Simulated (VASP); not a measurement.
ScF3:

```xyz
4
Lattice="4.0125 0.0000 0.0000 0.0000 4.0125 0.0000 0.0000 0.0000 4.0125" Properties=species:S:1:pos:R:3 pbc="T T T"
Sc    0.0000    0.0000    0.0000
F     0.0000    0.0000    2.0062
F     0.0000    2.0062    0.0000
F     2.0062    0.0000    0.0000
```

```yaml
Program: VASP 6.6.1
Task: relaxation of cell and atoms
Functional: RPBE
Dispersion: D4
Potentials_or_basis: VASP PAW PBE potentials, release 64 (Sc_sv, F)
Cutoff: 600 eV
k_mesh: 7 × 7 × 7
Occupations: fermi-dirac, width 0.05 eV
Spin: no spin polarisation
```

At the start: pressure 4.7 GPa; volume 16.15 Å³/atom.

Q: Where does the relaxation end?

A: Over 3 steps the energy falls by 11.4 meV/atom and the volume is 16.96 Å³/atom (+5.0 %); space group Pm-3m (No. 221, to 0.05 Å).

Step by step:
| step | energy change (eV) | largest force (eV/Å) | pressure (GPa) | volume (Å³) |
| --- | --- | --- | --- | --- |
| 1 | 0.0000 | 0.0000 | 4.70 | 64.60 |
| 2 | -0.0393 | 0.0000 | -1.52 | 69.13 |
| 3 | -0.0455 | 0.0000 | 0.00 | 67.84 |

Final structure:
```
Sc F
1.0
     4.07855    0.00000    0.00000
     0.00000    4.07855    0.00000
     0.00000    0.00000    4.07855
Sc F
1 3
Direct
  0.00000 0.00000 0.00000
  0.00000 0.00000 0.50000
  0.00000 0.50000 0.00000
  0.50000 0.00000 0.00000
```

Caveat: the PAW data sets were made with another functional, which shifts forces and pressure a little.

Time and hardware: the RPBE+D4 cell relaxation behind this (4 atoms in its input) took 46 s (wall time) on one MPI rank of Intel Xeon Platinum 8488C (Sapphire Rapids). The command was `mpirun -np 1 vasp_std > vasp.out`. The host was shared with other jobs.
